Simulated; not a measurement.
NiPt:

```
Pt Ni
1.0
     2.70994    0.00000    0.00000
     0.00000    2.70994    0.00000
     0.00000    0.00000    3.57832
Pt Ni
1 1
Direct
  0.00000 0.00000 0.00000
  0.50000 0.50000 0.50000
```

The cell comes from a database or a generator and needn't be the stable form of this composition.

Program: an electronic-structure code. Alike in all runs: potentials or basis built-in PAW; cell as given; smearing fermi-dirac 0.05 eV.

Task: Order these runs on this cell by their pressure, lowest first.
A. level PBE; spin collinear, ferromagnetic start; k mesh 10 × 10 × 8; cutoff (eV) 420
B. level r2SCAN; spin collinear, ferromagnetic start; k mesh 10 × 10 × 8; cutoff (eV) 500; points for each segment of the path 14
C. level PBE; spin collinear, program default start; fixed moment (μB) 0.0; k mesh 8 × 8 × 6; cutoff (eV) 420
D. level PBE; spin collinear, ferromagnetic start; fixed moment (μB) 2.0; k mesh 8 × 8 × 6; cutoff (eV) 420

Result: B (-0.2 GPa), C (3.0 GPa), A (4.8 GPa), D (8.8 GPa).

Caveats: the total moment is fixed, so each spin has its own Fermi level (some runs); the thresholds are loose for stress (some runs); the magnetic or orbital state may not be the lowest (some runs); the PAW data sets come from PBE, with cores solved anew for the run's functional, which leaves a small shift of forces and pressure (some runs).

Wall times with 2 atoms in the input: PBE single point (3 runs), 2.2 to 9.2 s each; r2SCAN band structure, 26 s. They ran on 2 threads of Arm Neoverse V1 or Intel Xeon Platinum 8259CL (Skylake/Cascade Lake). The times give a sense of scale, and aren't a controlled comparison. The hosts were shared with other jobs. The program was a development build.
